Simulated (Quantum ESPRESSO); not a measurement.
The system is TiClO.

```xyz
6
Lattice="3.3800 0.0000 0.0000 0.0000 3.7900 0.0000 0.0000 0.0000 8.0300" Properties=species:S:1:pos:R:3 pbc="T T T"
Ti    1.6900    0.0000    7.0503
Ti    0.0000    1.8950    0.9797
Cl    0.0000    0.0000    5.4604
Cl    1.6900    1.8950    2.5696
O     0.0000    0.0000    0.5220
O     1.6900    1.8950    7.5080
```

Base run:

* Program: Quantum ESPRESSO 7.5
* Functional: PBEsol
* Potentials or basis: GBRV 1.5 PBEsol
* Cutoff: 612 eV
* Density cutoff: 4898 eV
* k mesh: 8 × 7 × 4
* Occupations: fermi-dirac, width 0.05 eV
* Spin: no spin polarisation

Its results: band gap on the k mesh none (metal or under the smearing width); pressure -1.8 GPa; largest force 1.817 eV/Å.

**Question.** The run is repeated on the same cell with these changes: functional from PBEsol to LDA; potentials or basis from GBRV 1.5 PBEsol to GBRV 1.5 LDA. What comes out?

**Answer.** Band gap on the k mesh none (metal or under the smearing width); pressure -5.1 GPa; largest force 1.907 eV/Å.

Caveats: the cell's inner coordinates are idealised or old, which leaves forces on the atoms; semilocal functionals often make such compounds metallic where correlation or magnetic order opens a gap, which also shifts bond lengths; this functional lacks dispersion, which binds the layers, so the pressure and a relaxed spacing across them are unreliable (some runs).

Wall time of the runs with 6 atoms in the input: PBEsol single point, 88 s; LDA band structure, 2.8 min. They ran on 2 MPI ranks of Arm Neoverse V2. This isn't a like-for-like benchmark. The hosts were shared, so the times are rough.
